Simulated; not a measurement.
MnSe: the effect of functional

MnSe:

```
Se Mn
1.0
     0.00000    2.96707    2.96707
     2.96707    0.00000    2.96707
     2.96707    2.96707    0.00000
Se Mn
1 1
Direct
  0.75000 0.75000 0.75000
  0.00000 0.00000 0.00000
```

The cell isn't the ideal one: volume scaled by 1.06.

Alike in all runs:

* Program: an electronic-structure code
* Task: single point
* Potentials or basis: all-electron LAPW, scalar-relativistic
* Cutoff: 272 eV (chosen from the basis error)
* Basis error allowed: 0.001 eV/atom
* k mesh: 8 × 8 × 8
* Occupations: fermi-dirac, width 0.05 eV
* Spin: collinear spin, ferromagnetic start
* Starting moments: [0.0, 4.0] μB

```tsv
functional	gap on the mesh (eV)	pressure (GPa)	moment (μB)
LDA	none	-5.1	4.89
PBEsol	none	-2.6	4.97
r2SCAN	?	?	?
```

What does the run with functional r2SCAN give?

gap on the mesh 0.87 eV; pressure -0.3 GPa; moment 5.00 μB.

Caveats: a cell with one magnetic atom can't hold antiferromagnetic order, which such compounds often take; semilocal functionals often make such compounds metallic where correlation or magnetic order opens a gap, which also shifts bond lengths (some runs).

A k mesh can miss the band edges.

A gap of «none» marks a metal or a gap under the smearing width.

Wall time of the runs with 2 atoms in the input: PBEsol single point, 13 s; LDA single point, 14 s; r2SCAN single point, 30 s. They ran on 2 threads of Intel Xeon Platinum 8488C (Sapphire Rapids). Each time covers all that its run computed. The hosts were shared, and the program was a development build.
